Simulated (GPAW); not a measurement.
# Sn (Fd-3m) in GPAW: settings compared

The runs below take Sn through equation of state, band structure, with r2SCAN+D3(BJ), BP86+D3, mBEEF, LDA.

All numbers are computed with GPAW 26.7.0; they aren't measurements. Logs are shortened: lines on timing, memory, paths and dates and some standing lists are left out, and cuts for length are marked. The log counts tension as positive stress, the text compression.

### Step 1. The crystal as given

Symmetry: Fd-3m, No. 227, cubic system. Conventional cell: a = 6.467 Å, b = 6.467 Å, c = 6.467 Å, α = 90.00°, β = 90.00°, γ = 90.00°. Sn (site symmetry -43m) has 4 Sn at 2.80 Å as nearest neighbours.

This isn't the form of Sn at room conditions, which is tetragonal (white tin).

### Step 2. Equation of state, r2SCAN+D3(BJ)

The input, run.py:

```python
from ase.calculators.mixing import SumCalculator
from ase.eos import EquationOfState
from ase.io import Trajectory, read
from ase.units import GPa
from dftd3.ase import DFTD3
from gpaw import GPAW, PW

atoms = read('Sn.cif')

traj = Trajectory('eos.traj', 'w')
volumes, energies = [], []
for x in [0.94, 0.96, 0.98, 1.0, 1.02, 1.04, 1.06]:
    a = atoms.copy()
    a.set_cell(atoms.cell * x**(1 / 3), scale_atoms=True)
    calc = GPAW(mode=PW(600),
                xc='MGGA_X_R2SCAN+MGGA_C_R2SCAN',
                kpts={'size': (6, 6, 6), 'gamma': True},
                occupations={'name': 'fermi-dirac', 'width': 0.05},
                nbands=24,
                convergence={'density': 1e-05, 'energy': 1e-05},
                maxiter=150,
                txt=f'eos-{x:.2f}.txt')
    a.calc = SumCalculator([calc, DFTD3(method='r2scan', damping='d3bj')])
    energies.append(a.get_potential_energy())
    volumes.append(a.get_volume())
    p = -a.get_stress()[:3].mean() / GPa
    calc.write(f'eos-{x:.2f}.gpw')
    traj.write(a)
    print(f'{x:.2f} {volumes[-1]:10.4f} A^3 {energies[-1]:14.6f} eV {p:9.3f} GPa', flush=True)

v0, e0, B = EquationOfState(volumes, energies, eos='birchmurnaghan').fit()
print(f'V0 = {v0:.4f} A^3, E0 = {e0:.6f} eV, B0 = {B / GPa:.2f} GPa')
```

The input, Sn.cif:

```cif
data_Sn
_cell_length_a 4.57263724
_cell_length_b 4.57263724
_cell_length_c 4.57263724
_cell_angle_alpha 60.00000000
_cell_angle_beta 60.00000000
_cell_angle_gamma 60.00000000
_space_group_name_H-M_alt 'P1'
_space_group_name_Hall 'P 1'
_space_group_IT_number 1
loop_
_space_group_symop_operation_xyz
'x,y,z'
loop_
_atom_site_label
_atom_site_type_symbol
_atom_site_symmetry_multiplicity
_atom_site_Wyckoff_symbol
_atom_site_fract_x
_atom_site_fract_y
_atom_site_fract_z
_atom_site_occupancy
Sn1 Sn 1 a 0.7500000000 0.7500000000 0.7500000000 1
Sn2 Sn 1 a 0.5000000000 0.5000000000 0.5000000000 1
```

Potentials or basis: GPAW PAW data sets (gpaw-data 1.2.1), pw.

Run with:

```
OMP_NUM_THREADS=1 python run.py
```

Log:

```text
__  _  _
 | _ |_)|_||  |
 |__||  | ||/\| - 26.7.0

Input parameters:
  mode=PW(ecut=600.0),
  convergence={'density': 1e-05, 'energy': 1e-05},
  kpts=MonkhorstPack(size=(6, 6, 6), gamma=True),
  maxiter=150,
  nbands=24,
  occupations=Occupations(name='fermi-dirac', width=0.05),
  xc=XC(name='MGGA_X_R2SCAN+MGGA_C_R2SCAN')

Diagonalizing LCAO Hamiltonian
Converting LCAO to pw mode

             Sn
       Sn

Atoms  # Å, Bohr magnetons
|   | symbol |        x |        y |        z |    initial magnetic moments |
|---|--------|----------|----------|----------|-----------------------------|
| 0 |     Sn | 6.718938 | 3.879181 | 2.742995 | ( 0.0000,  0.0000,  0.0000) |
| 1 |     Sn | 4.479292 | 2.586120 | 1.828663 | ( 0.0000,  0.0000,  0.0000) |

Unit cell  # Å
| periodic |        x |        y |        z |  lengths |    angles |
|----------|----------|----------|----------|----------|-----------|
|      yes | 4.479292 | 0.000000 | 0.000000 | 4.479292 | 60.000000 |
|      yes | 2.239646 | 3.879181 | 0.000000 | 4.479292 | 60.000000 |
|      yes | 2.239646 | 1.293060 | 3.657327 | 4.479292 | 60.000000 |

Number of symmetries: 24
Symmetry operations  # r_c * U_cc + t_c -> r_c
|    | kind |            matrix            |
|----|------|------------------------------|
|  0 |  E   |  1, 0, 0,  0, 1, 0,  0, 0, 1 |
|  1 |  σ   |  1, 0, 0,  0, 0, 1,  0, 1, 0 |
|  2 |  σ   |  1, 0,-1,  0, 1,-1,  0, 0,-1 |
|  3 |  C3  |  1, 0,-1,  0, 0,-1,  0, 1,-1 |
|  4 |  C3  |  1,-1, 0,  0,-1, 1,  0,-1, 0 |
|  5 |  σ   |  1,-1, 0,  0,-1, 0,  0,-1, 1 |
|  6 |  σ   |  0, 1, 0,  1, 0, 0,  0, 0, 1 |
|  7 |  C3  |  0, 1, 0,  0, 0, 1,  1, 0, 0 |
|  8 |  C2  |  0, 1,-1,  1, 0,-1,  0, 0,-1 |
|  9 |  S4  |  0, 1,-1,  0, 0,-1,  1, 0,-1 |
| 10 |  C3  |  0, 0, 1,  1, 0, 0,  0, 1, 0 |
| 11 |  σ   |  0, 0, 1,  0, 1, 0,  1, 0, 0 |
| 12 |  S4  |  0, 0,-1,  1, 0,-1,  0, 1,-1 |
| 13 |  C3  |  0, 0,-1,  0, 1,-1,  1, 0,-1 |
| 14 |  S4  |  0,-1, 1,  1,-1, 0,  0,-1, 0 |
| 15 |  C2  |  0,-1, 1,  0,-1, 0,  1,-1, 0 |
| 16 |  C3  |  0,-1, 0,  1,-1, 0,  0,-1, 1 |
| 17 |  S4  |  0,-1, 0,  0,-1, 1,  1,-1, 0 |
| 18 |  S4  | -1, 1, 0, -1, 0, 1, -1, 0, 0 |
| 19 |  C3  | -1, 1, 0, -1, 0, 0, -1, 0, 1 |
| 20 |  C3  | -1, 0, 1, -1, 1, 0, -1, 0, 0 |
| 21 |  S4  | -1, 0, 1, -1, 0, 0, -1, 1, 0 |
| 22 |  σ   | -1, 0, 0, -1, 1, 0, -1, 0, 1 |
| 23 |  C2  | -1, 0, 0, -1, 0, 1, -1, 1, 0 |

BZ-sampling:
  Number of BZ points: 216
  Number of IBZ points: 16

  Monkhorst-Pack size: [6, 6, 6]
  Monkhorst-Pack shift: [0.08333333333333333, 0.08333333333333333, 0.08333333333333333]

K-points  # in reciprocal-cell coordinates
|     |                                coordinates |     weight |
|-----|--------------------------------------------|------------|
|   0 | (  0.00000000,   0.00000000,   0.00000000) | 0.00462963 |
|   1 | (  0.16666667,   0.16666667,   0.00000000) | 0.02777778 |
|   2 | (  0.16666667,   0.16666667,   0.16666667) | 0.03703704 |
|   3 | (  0.33333333,   0.16666667,   0.16666667) | 0.05555556 |
|   4 | (  0.33333333,   0.33333333,  -0.33333333) | 0.05555556 |
|   5 | (  0.33333333,   0.33333333,   0.00000000) | 0.02777778 |
|   6 | (  0.33333333,   0.33333333,   0.16666667) | 0.11111111 |
|   7 | (  0.33333333,   0.33333333,   0.33333333) | 0.03703704 |
|   8 | (  0.50000000,   0.33333333,  -0.33333333) | 0.11111111 |
|   9 | (  0.50000000,   0.33333333,  -0.16666667) | 0.05555556 |
| ... |                                            |            |
|  15 | (  0.50000000,   0.50000000,   0.50000000) | 0.01851852 |

Plane wave coefficients: 2138
Cutoff: 600.0 eV

Spin-components: 1 (collinear spins)
Bands:           24
Projectors:      12
Spin-degeneracy: 2
Datatype:        complex128

Parallelization:
  kpt:    1
  domain: 1
  band:   1

Density:
  Valence electrons: 28.0
  Components: 1
  Grid points: [27 27 27]
  Charge: 0.0  # |e|

Potential:
  Grid points: [27 27 27]

species:
  Sn:
    name:    Tin
    Z:       50.0
    valence: 14
    core:    36
    charge:  0.0  # [|e|]
    compensation charges:
      type: gauss
      rc: 0.38  # [Å]
      lmax: 2
    cutoffs:
      filter: 2.23  # [Å]
      core: 2.35  # [Å]
    projectors
    | kind |    occ | energy [eV] | rcut [Å] |
    |------|--------|-------------|----------|
    |   5s |  2.000 |     -10.538 |    1.201 |
    |   5p |  2.000 |      -3.696 |    1.270 |
    |   4d | 10.000 |     -25.845 |    1.185 |
    |    s |        |      16.674 |    1.201 |
    |    p |        |      23.515 |    1.270 |
    |    d |        |       1.367 |    1.185 |

    Using partial waves for Sn as LCAO basis

Reference energy: -336021.386614  # eV

eigensolver:
  PPCG
  Converge bands: occupied
  niter=2

density mixing:
  MSR1-Mixer
  Pratt-step length: 0.05
  Maximum mixing coefficient: 0.75
  Old densities: 10
  SVD Regularization: 0.005
  Good broyden scale: 1.0
  Trust region scale: 1.0
  Backstep threshold: 4.0
  History deletion threshold: 6.0
  Fourier metric: weight=20.0, sigma=0.015

occupation numbers:
  Fermi-Dirac:
    width: 0.0500  # eV

poisson solver:
  ecut: 4800.0  # eV

xc functional:
  name: MGGA_X_R2SCAN+MGGA_C_R2SCAN with 2 nearest neighbor stencil

convergence criteria:
- Maximum integral of absolute [dens]ity change: 1e-05 electrons / valence electron
- Maximum [total energy] change in last 3 cyles: 1e-05 eV / valence electron
- Maximum integral of absolute [eigenst]ate change: 4e-08 eV^2 / valence electron
maximum number of iterations: 150

SCF iterations
|iter     | |      energy | eigst |  dens |
|---------|-|-------------|-------|-------|
|iter:   1| |  -39.904846 | +0.05 |       |
|iter:   2| |  -37.294632 | -1.09 | -1.45 |
|iter:   3| |  -37.375256 | -1.77 | -1.44 |
|iter:   4| |  -37.346940 | -2.81 | -1.85 |
|iter:   5| |  -37.368626 | -3.03 | -1.86 |
|iter:   6| |  -37.368085 | -4.08 | -2.34 |
|iter:   7| |  -37.368190 | -5.08 | -3.14 |
|iter:   8| |  -37.368192c| -6.33 | -3.86 |
|iter:   9| |  -37.368192c| -7.85c| -4.85 |
|iter:  10| |  -37.368192c| -8.22c| -5.61c|

Converged in 10 steps
Energy contributions relative to reference atoms: (reference = -336021.386614)

Energy contributions:
  Kinetic:          24.162103
  Coulomb:         -21.208132
  Zero:             -0.151046
  External:          0.000000
  Xc:              -40.170755
  Entropy:          -0.000723
  Spinorbit:         0.000000
  ----------------------------
  Free energy:     -37.368554
  Extrapolated:    -37.368192

dipole moment: (6.492680, 3.748550, 2.650625)  # |e|*Ang

Fermi level: 5.785
Eigenvalues  # (at kpt = [0.000, 0.000, 0.000])
| band index |      eig [eV] | occ [0-2] |
|------------|---------------|-----------|
|          0 |       -16.931 |     2.000 |
|        ... |               |           |
|          6 |       -16.460 |     2.000 |
|          7 |       -16.460 |     2.000 |
|          8 |       -16.430 |     2.000 |
|          9 |       -16.430 |     2.000 |
|         10 |        -5.991 |     2.000 |
|         11 |         5.656 |     1.859 |
[... 8 lines left out ...]
|         20 |        14.078 |     0.000 |
|         21 |        14.524 |     0.000 |
|        ... |               |           |
|         23 |        14.524 |     0.000 |

Gap: 0.221 eV
Transition (v -> c):
  (s=0, k=0, n=13, [0.00, 0.00, 0.00]) -> (s=0, k=0, n=14, [0.00, 0.00, 0.00])
No difference between direct/indirect transitions

Stress tensor  # eV/Ang^3
|         x |         y |         z |
|-----------|-----------|-----------|
| -0.035743 |  0.000000 |  0.000000 |
|  0.000000 | -0.035743 |  0.000000 |
|  0.000000 |  0.000000 | -0.035743 |

# Writing to eos-0.94.gpw (mode='')
```

Wall time 4.6 min (1 thread of Intel Xeon Platinum 8488C (Sapphire Rapids), shared host); peak memory 0.88 GiB.

Results:

* Equilibrium volume: 34.84 Å³/atom (rough: see the caveat)
* Bulk modulus: 45 GPa (rough)

Energy against volume, from the lowest point:
| volume (Å³/atom) | energy (meV/atom) |
| --- | --- |
| 31.775 | 43.65 |
| 32.451 | 25.45 |
| 33.127 | 12.41 |
| 33.803 | 4.09 |
| 34.479 | 0.10 |
| 35.155 | 0.00 |
| 35.831 | 3.33 |

Caveat: the PAW data sets were made with another functional, which shifts forces and pressure a little.

### Step 3. Equation of state, BP86+D3

Changes to run.py since step 2:

```diff
@@ -2,8 +2,16 @@
 from ase.eos import EquationOfState
-from ase.io import Trajectory, read
+from ase.io import Trajectory
+from ase.spacegroup import crystal
 from ase.units import GPa
 from dftd3.ase import DFTD3
-from gpaw import GPAW, PW
+from gpaw import GPAW, PW, setup_paths
 
-atoms = read('Sn.cif')
+setup_paths.insert(0, '.')
+
+# Sn 8a
+atoms = crystal(['Sn'],
+                basis=[[0.25, 0.25, 0.25]],
+                spacegroup=227, setting=1,  # Fd-3m
+                cellpar=[6.4666856, 6.4666856, 6.4666856, 90.0, 90.0, 90.0],
+                primitive_cell=True)
 
@@ -15,3 +23,3 @@
     calc = GPAW(mode=PW(600),
-                xc='MGGA_X_R2SCAN+MGGA_C_R2SCAN',
+                xc='GGA_X_B88+GGA_C_P86',
                 kpts={'size': (6, 6, 6), 'gamma': True},
@@ -22,3 +30,3 @@
                 txt=f'eos-{x:.2f}.txt')
-    a.calc = SumCalculator([calc, DFTD3(method='r2scan', damping='d3bj')])
+    a.calc = SumCalculator([calc, DFTD3(method='bp', damping='d3zero')])
     energies.append(a.get_potential_energy())
```

Potentials or basis: PAW data sets generated in the run's folder for this functional, pw.

Run with:

```
gpaw-setup -f GGA_X_B88+GGA_C_P86 Sn
OMP_NUM_THREADS=1 python run.py
```

Run time: 84 s. Hardware: 1 thread of Intel Xeon Platinum 8488C (Sapphire Rapids), shared host; peak memory 0.31 GiB.

Results (log left out):

```yaml
Equilibrium_volume: 35.57 Å³/atom
Bulk_modulus: 42 GPa
Pressure_derivative_of_the_bulk_modulus: 4.6
```

Energy against volume, from the lowest point:
```tsv
volume (Å³/atom)	energy (meV/atom)
31.775	65.32
32.451	42.33
33.127	24.88
33.803	12.40
34.479	4.38
35.155	0.40
35.831	0.00
```

### Step 4. Equation of state, mBEEF

The input, run.py:

```python
from ase import Atoms
from ase.eos import EquationOfState
from ase.io import Trajectory
from ase.units import GPa
from gpaw import GPAW, PW

atoms = Atoms(['Sn', 'Sn'],
              cell=[[0.0, 3.2333428, 3.2333428],
                    [3.2333428, 0.0, 3.2333428],
                    [3.2333428, 3.2333428, 0.0]],
              scaled_positions=[[0.75, 0.75, 0.75],
                                [0.5, 0.5, 0.5]],
              pbc=True)

traj = Trajectory('eos.traj', 'w')
volumes, energies = [], []
for x in [0.94, 0.96, 0.98, 1.0, 1.02, 1.04, 1.06]:
    a = atoms.copy()
    a.set_cell(atoms.cell * x**(1 / 3), scale_atoms=True)
    calc = GPAW(mode=PW(600),
                xc='mBEEF',
                kpts={'size': (6, 6, 6), 'gamma': True},
                occupations={'name': 'fermi-dirac', 'width': 0.05},
                nbands=24,
                convergence={'density': 1e-05, 'energy': 1e-05},
                maxiter=150,
                txt=f'eos-{x:.2f}.txt')
    a.calc = calc
    energies.append(a.get_potential_energy(force_consistent=True))
    volumes.append(a.get_volume())
    p = -a.get_stress()[:3].mean() / GPa
    calc.write(f'eos-{x:.2f}.gpw')
    traj.write(a)
    print(f'{x:.2f} {volumes[-1]:10.4f} A^3 {energies[-1]:14.6f} eV {p:9.3f} GPa', flush=True)

v0, e0, B = EquationOfState(volumes, energies, eos='birchmurnaghan').fit()
print(f'V0 = {v0:.4f} A^3, E0 = {e0:.6f} eV, B0 = {B / GPa:.2f} GPa')
```

Potentials or basis: GPAW PAW data sets (gpaw-data 1.2.1), pw.

Run with:

```
OMP_NUM_THREADS=1 python run.py
```

It took 7.1 min on 1 thread of Intel Xeon Platinum 8488C (Sapphire Rapids), shared host; peak memory 0.87 GiB.

It converged, with:

| Item | Value |
| --- | --- |
| Equilibrium volume | 35.42 Å³/atom (rough: see the caveat) |
| Bulk modulus | 40 GPa (rough) |

Energy against volume, from the lowest point:
| volume (Å³/atom) | energy (meV/atom) |
| --- | --- |
| 31.775 | 57.71 |
| 32.451 | 36.67 |
| 33.127 | 20.91 |
| 33.803 | 9.86 |
| 34.479 | 3.04 |
| 35.155 | 0.00 |
| 35.831 | 0.35 |

Caveat: the PAW data sets were made with another functional, which shifts forces and pressure a little.

### Step 5. Band structure, LDA

The input, run.py:

```python
from ase.dft.bandgap import bandgap
from ase.io import read, write
from ase.units import GPa
from gpaw import GPAW, PW

atoms = read('Sn.xyz')

calc = GPAW(mode=PW(800),
            xc='LDA',
            kpts={'size': (6, 6, 6), 'gamma': True},
            occupations={'name': 'fermi-dirac', 'width': 0.05},
            setups='hgh',
            nbands=-10,
            convergence={'density': 1e-05, 'energy': 1e-05},
            maxiter=150,
            txt='gpaw.txt')
atoms.calc = calc
energy = atoms.get_potential_energy()
forces = atoms.get_forces()
stress = atoms.get_stress()
calc.write('gs.gpw')
write('result.traj', atoms)
print(f'Energy: {energy:.6f} eV')
print('Forces (eV/A):')
print(forces.round(4))
print('Stress (GPa):', (stress / GPa).round(3))
print('Fermi level:', round(calc.get_fermi_level(), 4), 'eV')
print(f'Gap: {bandgap(calc)[0]:.4f} eV, direct: {bandgap(calc, direct=True)[0]:.4f} eV')

path = atoms.cell.bandpath('GXWKGLUWLK,UX', npoints=80, eps=1e-4)
bs_calc = calc.fixed_density(kpts=path, symmetry='off', nbands=-22,
                             convergence={'bands': 'CBM+6.0', 'eigenstates': 1e-6}, txt='bands.txt')
bs = bs_calc.band_structure()
bs.write('bs.json')
print(f'Gap on the path: {bandgap(bs_calc)[0]:.4f} eV')
```

The input, Sn.xyz:

```xyz
2
Lattice="0.0000000000 3.2333428000 3.2333428000 3.2333428000 0.0000000000 3.2333428000 3.2333428000 3.2333428000 0.0000000000" Properties=species:S:1:pos:R:3 pbc="T T T"
Sn     4.8500142000      4.8500142000      4.8500142000
Sn     3.2333428000      3.2333428000      3.2333428000
```

Potentials or basis: HGH pseudopotentials, pw.

Run with:

```
OMP_NUM_THREADS=1 python run.py
```

Wall time 35 s (1 thread of Intel Xeon Platinum 8488C (Sapphire Rapids), shared host); peak memory 0.36 GiB.

The run converged. Its results:

- Free energy: -194.4020 eV
- Pressure: -1.2 GPa
- Band gap along the path: none (metal or under the smearing width)

Levels at the corners of the path, in eV from the Fermi level:
```
point  band 2  band 3  band 4  band 5  band 6  band 7
    Γ   -0.58    0.09    0.09    0.09    2.26    2.26
    X   -7.56   -2.43   -2.43    0.83    0.83    7.92
    W   -7.51   -3.03   -3.03    3.56    3.56    4.09
    K   -7.08   -3.37   -2.08    1.12    3.46    5.92
    Γ   -0.58    0.09    0.09    0.09    2.26    2.26
    L   -6.33   -1.09   -1.09    0.03    3.31    3.31
    U   -7.08   -3.37   -2.08    1.12    3.46    5.92
    W   -7.51   -3.03   -3.03    3.56    3.56    4.09
    L   -6.33   -1.09   -1.09    0.03    3.31    3.31
    K   -7.08   -3.37   -2.08    1.12    3.46    5.92
    U   -7.08   -3.37   -2.08    1.12    3.46    5.92
    X   -7.56   -2.43   -2.43    0.83    0.83    7.92
```

Caveat: spin-orbit coupling is left out, which moves the levels of the heavy elements; HGH potentials are hard and often keep d shells in the core, so these values are rough.
